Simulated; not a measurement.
## FeO (Wuestite): the effect of functional

The system is FeO (Wuestite).

```xyz
2
Lattice="1.4878 0.8590 2.4681 -1.4878 0.8590 2.4681 0.0000 -1.7180 2.4681" Properties=species:S:1:pos:R:3 pbc="T T T"
Fe    0.0000    0.0000    0.0000
O     0.0000    0.0000    3.7022
```

The cell isn't the ideal one: volume scaled by 0.94.

Alike in all runs:

| Item | Value |
| --- | --- |
| Program | unnamed code |
| Task | single point |
| Potentials or basis | all-electron LAPW, scalar-relativistic |
| Basis error allowed | 0.001 eV/atom |
| k mesh | 11 × 11 × 11 |
| Occupations | fermi-dirac, width 0.05 eV |
| Spin | collinear spin, ferromagnetic start |
| Starting moments | [3.0, 0.0] μB |

```csv
functional,cutoff,pressure (GPa),moment (μB)
LDA,363 eV (chosen from the basis error),-5.9,3.97
PBEsol,364 eV (chosen from the basis error),2.3,4.00
r2SCAN,364 eV (chosen from the basis error),?,?
```

**Question.** What does the run with functional r2SCAN give?

**Answer.** Pressure 5.0 GPa; moment 4.00 μB.

Caveats: a cell with one magnetic atom can't hold antiferromagnetic order, which such compounds often take.

Wall time of the runs with 2 atoms in the input: LDA single point, 31 s; PBEsol single point, 36 s; r2SCAN single point, 65 s. They ran on 2 threads of Arm Neoverse V1. The times give a sense of scale, and aren't a controlled comparison. The hosts were shared, so the times are rough. The program was a development build.
